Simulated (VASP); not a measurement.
# K2PdCl4 (P4/mmm) in VASP: notebook, part 2 of 2

VASP 6.6.1. Earlier steps stand in the parts before.

## (4) Single point, r2SCAN

Input file POSCAR:

```
K2PdCl4
1.0
    6.9857486000      0.0000000000      0.0000000000
    0.0000000000      6.9857486000      0.0000000000
    0.0000000000      0.0000000000      4.0626339400
Pd Cl K
1 4 2
Direct
    0.0000000000      0.0000000000      0.0000000000
    0.2300000000      0.2300000000      0.0000000000
    0.7700000000      0.2300000000      0.0000000000
    0.7700000000      0.7700000000      0.0000000000
    0.2300000000      0.7700000000      0.0000000000
    0.5000000000      0.0000000000      0.5000000000
    0.0000000000      0.5000000000      0.5000000000
```

Input file INCAR.step1:

```
PREC     = Accurate       # precision mode
ENCUT    = 520            # plane-wave cutoff, eV
ISMEAR   = -1             # smearing method
SIGMA    = 0.05           # smearing width, eV
LREAL    = F              # projectors in reciprocal space
LASPH    = T              # aspherical terms in the spheres
NELM     = 80             # most SCF steps
NBANDS   = 37             # bands
GGA      = PE             # functional
ALGO     = Normal         # electronic algorithm
EDIFF    = 1E-4           # SCF threshold, eV
LWAVE    = T              # write WAVECAR
LCHARG   = F              # write CHGCAR
```

Input file INCAR.step2:

```
PREC     = Accurate       # precision mode
ENCUT    = 520            # plane-wave cutoff, eV
EDIFF    = 1E-6           # SCF threshold, eV
ISMEAR   = -1             # smearing method
SIGMA    = 0.05           # smearing width, eV
LREAL    = F              # projectors in reciprocal space
LASPH    = T              # aspherical terms in the spheres
NELM     = 80             # most SCF steps
ALGO     = Normal         # electronic algorithm
ISIF     = 2              # what is computed and relaxed
LWAVE    = F              # write WAVECAR
LCHARG   = F              # write CHGCAR
METAGGA  = R2SCAN         # meta-GGA
LMIXTAU  = T            
NBANDS   = 37             # bands
ISTART   = 1
```

Input file KPOINTS:

```
Automatic mesh
0
Gamma
  3 3 5
```

Potentials or basis: VASP PAW PBE potentials, release 64 (Pd, Cl, K_sv).

On the command line:

```bash
> cat potpaw_PBE.64/Pd/POTCAR potpaw_PBE.64/Cl/POTCAR potpaw_PBE.64/K_sv/POTCAR > POTCAR
> cp INCAR.step1 INCAR
> mpirun -np 1 vasp_std > vasp.out
> cp INCAR.step2 INCAR
> mpirun -np 1 vasp_std > vasp.out
```

OUTCAR:

```text
PREC = Accurate
   ENCUT = 520
   EDIFF = 1E-6
   ISMEAR = -1
   LREAL = F
   LASPH = T
   NELM = 80
   ISIF = 2
   METAGGA = R2SCAN
   ISTART = 1

 ion  position               nearest neighbor table
   1  0.000  0.000  0.000-   2 2.27   3 2.27   4 2.27   5 2.27
   2  0.230  0.230  0.000-   1 2.27   6 3.20   7 3.20   6 3.20   7 3.20
   3  0.770  0.230  0.000-   1 2.27   6 3.20   7 3.20   6 3.20   7 3.20
   4  0.770  0.770  0.000-   1 2.27   6 3.20   7 3.20   6 3.20   7 3.20
[... 556 lines left out ...]
  -------------------------------------------------------------------------------------
  Total        2.9520562      2.9520562      0.4261289      0.0000000      0.0000000      0.0000000
  in kB       23.8562190     23.8562190      3.4436418      0.0000000      0.0000000      0.0000000
  external PRESSURE =      17.0520266 kB  Pullay stress =       0.0000000 kB

 VOLUME and BASIS-vectors are now :
 -----------------------------------------------------------------------------
  energy-cutoff  :      520.00
  volume of cell :      198.26
      direct lattice vectors                 reciprocal lattice vectors
     6.985748600  0.000000000  0.000000000     0.143148581  0.000000000  0.000000000
     0.000000000  6.985748600  0.000000000     0.000000000  0.143148581  0.000000000
     0.000000000  0.000000000  4.062633940     0.000000000  0.000000000  0.246145731

 POSITION                                       TOTAL-FORCE (eV/Angst)
 -----------------------------------------------------------------------------------
      0.00000      0.00000      0.00000        -0.000000      0.000000      0.000000
      1.60672      1.60672      0.00000         0.397216      0.397216      0.000000
      5.37903      1.60672      0.00000        -0.397216      0.397216      0.000000
      5.37903      5.37903      0.00000        -0.397216     -0.397216      0.000000
      1.60672      5.37903      0.00000         0.397216     -0.397216     -0.000000
      3.49287      0.00000      2.03132        -0.000000      0.000000      0.000000
      0.00000      3.49287      2.03132        -0.000000      0.000000      0.000000
 -----------------------------------------------------------------------------------
    total drift:                                0.000000     -0.000000     -0.000000

  FREE ENERGIE OF THE ION-ELECTRON SYSTEM (eV)
  ---------------------------------------------------
  free  energy   TOTEN  =       -70.3729752822 eV

  energy  without entropy=      -70.3729752817  energy(sigma->0) =      -70.37297528
```

OUTCAR.step1:

```text
PREC = Accurate
   ENCUT = 520
   ISMEAR = -1
   LREAL = F
   LASPH = T
[... 584 lines left out ...]
      5.37903      5.37903      0.00000        -0.432283     -0.432283      0.000000
      1.60672      5.37903      0.00000         0.432283     -0.432283      0.000000
      3.49287      0.00000      2.03132         0.000000     -0.000000      0.000000
      0.00000      3.49287      2.03132         0.000000     -0.000000      0.000000
 -----------------------------------------------------------------------------------
    total drift:                                0.000000      0.000000     -0.000000

  FREE ENERGIE OF THE ION-ELECTRON SYSTEM (eV)
  ---------------------------------------------------
  free  energy   TOTEN  =       -24.2633352486 eV

  energy  without entropy=      -24.2633352401  energy(sigma->0) =      -24.26333524
```

OSZICAR.step1:

```text
N       E                     dE             d eps       ncg     rms          rms(c)
DAV:   1     0.438354990820E+03    0.43835E+03   -0.25453E+04   666   0.133E+03
DAV:   2     0.117771372973E+02   -0.42658E+03   -0.41478E+03   823   0.331E+02
DAV:   3    -0.245092106992E+02   -0.36286E+02   -0.36070E+02   988   0.916E+01
DAV:   4    -0.254221096467E+02   -0.91290E+00   -0.91073E+00  1012   0.144E+01
DAV:   5    -0.254826867045E+02   -0.60577E-01   -0.60566E-01   994   0.215E+00    0.140E+01
DAV:   6    -0.244121479691E+02    0.10705E+01   -0.45892E+00   756   0.125E+01    0.885E+00
DAV:   7    -0.242679492648E+02    0.14420E+00   -0.11876E+00   731   0.710E+00    0.515E+00
DAV:   8    -0.242565457830E+02    0.11403E-01   -0.14146E-01   916   0.185E+00    0.928E-01
DAV:   9    -0.242594116332E+02   -0.28659E-02   -0.24784E-02   868   0.947E-01    0.313E-01
DAV:  10    -0.242623565142E+02   -0.29449E-02   -0.36791E-03   746   0.366E-01    0.142E-01
DAV:  11    -0.242631593469E+02   -0.80283E-03   -0.48210E-04   684   0.111E-01    0.449E-02
DAV:  12    -0.242633323517E+02   -0.17300E-03   -0.19301E-04   658   0.651E-02    0.193E-02
DAV:  13    -0.242633352486E+02   -0.28970E-05   -0.12568E-05   628   0.206E-02
   1 F= -.24263335E+02 E0= -.24263335E+02  d E =-.856097E-08
```

It took 5.2 min on 1 thread of Intel Xeon Platinum 8488C (Sapphire Rapids), shared host; peak memory 0.34 GiB.

What came out:

| Item | Value |
| --- | --- |
| Free energy | -70.3730 eV |
| Pressure | 1.7 GPa |
| Largest force | 0.562 eV/Å |
| Band gap on the k mesh | 2.16 eV, indirect (least direct gap 2.18 eV) |

Forces on the atoms (eV/Å):
```
Pd   0.000  0.000  0.000
Cl   0.397  0.397  0.000
Cl  -0.397  0.397  0.000
Cl  -0.397 -0.397  0.000
Cl   0.397 -0.397  0.000
K    0.000  0.000  0.000
K    0.000  0.000  0.000
```

Stress tensor (GPa, compression positive):
```
2.39 0.00 0.00
0.00 2.39 0.00
0.00 0.00 0.34
```

Levels at points of the mesh, in eV from the valence-band top:
```csv
k point,band 24,band 25,band 26,band 27,band 28,band 29,band 30,band 31,band 32,band 33
"(0.00, 0.00, 0.00)",-0.93,-0.90,-0.79,-0.05,-0.05,2.72,4.89,6.29,7.91,7.96
```

Caveat: the PAW data sets were made with another functional, which shifts forces and pressure a little; an odd mesh through Γ misses points on the zone boundary, where band edges often lie. r2SCAN opens gaps a little over a GGA but as a rule still falls short of measured ones.

## (5) The runs side by side

| level | smearing | gap on the mesh (eV) | pressure (GPa) | largest force (eV/Å) |
| --- | --- | --- | --- | --- |
| r2SCAN | tetrahedron | 2.16 | 1.7 | 0.56 |
| PBEsol | tetrahedron | 1.84 | 0.7 | 0.26 |
| r2SCAN | fermi-dirac 0.05 eV | 2.16 | 1.7 | 0.56 |

Alike in all rows: task single point; potentials or basis VASP PAW PBE potentials, release 64 (Pd, Cl, K_sv); no spin polarisation; cell as given; k mesh 3 × 3 × 5; cutoff (eV) 520.

On the cell as given the gap runs from 1.84 eV (PBEsol) to 2.16 eV (r2SCAN). The pressure there spans 0.7 GPa (PBEsol) to 1.7 GPa (r2SCAN); a positive pressure means that this level wants a larger cell, a negative one a smaller.

Caveats: the PAW data sets were made with another functional, which shifts forces and pressure a little; an odd mesh through Γ misses points on the zone boundary, where band edges often lie.

Total energies depend on the potentials used, so only differences within one code and one set of settings carry meaning.
